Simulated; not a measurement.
Space group P4/mmm (No. 123). a = 2.985 Å, b = 2.985 Å, c = 4.109 Å, α = 90.00°, β = 90.00°, γ = 90.00°
| atom | site | symmetry | x | y | z |
| --- | --- | --- | --- | --- | --- |
| Ti | 1d | 4/mmm | 0.5000 | 0.5000 | 0.5000 |
| Hg | 1a | 4/mmm | 0.0000 | 0.0000 | 0.0000 |

Equation of state of this TiHg structure (not necessarily the ground state), with shape and atoms relaxed at each volume where symmetry leaves them free. It has no gap at any of these volumes. Method: DFT r2SCAN, scalar-relativistic, plane waves, PAW.

Plane waves to 500 eV, a k mesh through Γ of 14×14×10 on the computed 2-atom cell and Gaussian smearing (0.10 eV); no spin polarisation.

```
V (Å³/atom) E − E(largest V) (meV/atom) P (GPa)
     17.205                         5.17     8.58
     17.754                       -15.89     3.91
     18.303                       -22.25    -0.01
     18.852                       -16.31    -3.30
     19.401                         0.00    -6.05
```

Fit a third-order Birch–Murnaghan equation to E(V).

V0 = 18.30 Å³/atom, B0 = 120 GPa, B0' = 4.8.

Spin-orbit coupling is left out, which matters for the bands of heavy elements.

Wall times with 2 atoms in the input, where recorded: r2SCAN fixed-volume relaxation (4 runs), 41 to 60 s each; r2SCAN cell relaxation, 1.7 min. They ran on one thread of Arm Neoverse V1. The times give a sense of scale, and aren't a controlled comparison. The hosts were shared with other jobs. The program was a development build.
